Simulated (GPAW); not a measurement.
Crystal: Ti.

```
CELL_PARAMETERS angstrom
2.95000 0.00000 0.00000
-1.47500 2.55477 0.00000
0.00000 0.00000 4.68000
ATOMIC_POSITIONS crystal
Ti 0.66667 0.33333 0.75000
Ti 0.33333 0.66667 0.25000
```

| Item | Value |
| --- | --- |
| Program | GPAW 26.7.0 |
| Task | relaxation of cell and atoms |
| Functional | PBEsol |
| Dispersion | D4 |
| Potentials or basis | PAW data sets generated in the run's folder for this functional |
| Cutoff | 600 eV |
| Basis | pw |
| k mesh | 9 × 9 × 5 |
| Occupations | fermi-dirac, width 0.05 eV |
| Spin | no spin polarisation |

At the start: pressure -7.3 GPa; volume 17.64 Å³/atom.

Q: How do energy, volume and symmetry change on relaxing?

A: Over 4 steps the energy falls by 21.4 meV/atom and the volume is 16.50 Å³/atom (-6.4 %); space group P6_3/mmc (No. 194, to 0.05 Å).

The path:
| step | energy change (eV) | largest force (eV/Å) | pressure (GPa) | volume (Å³) |
| --- | --- | --- | --- | --- |
| 1 | 0.0000 | 0.0000 | -7.33 | 35.27 |
| 2 | -0.0214 | 0.0000 | -5.61 | 34.67 |
| 3 | -0.0422 | 0.0000 | 0.37 | 32.90 |
| 4 | -0.0429 | 0.0000 | -0.01 | 33.00 |

Final structure:
```yaml
crystal:
  lattice:
    - [2.88775, 0.00000, 0.00000]
    - [-1.44388, 2.50087, 0.00000]
    - [0.00000, 0.00000, 4.56957]
  atoms:
    - { symbol: Ti, position: [0.66667, 0.33333, 0.75000] }
    - { symbol: Ti, position: [0.33333, 0.66667, 0.25000] }
```

Caveat: the real-space grid changes only in steps as the cell moves; pairwise dispersion overbinds metals, which lowers pressure and volume.

The PBEsol+D4 cell relaxation behind this (2 atoms in its input) needed 90 s on one thread of Arm Neoverse V2. The host was shared with other jobs.
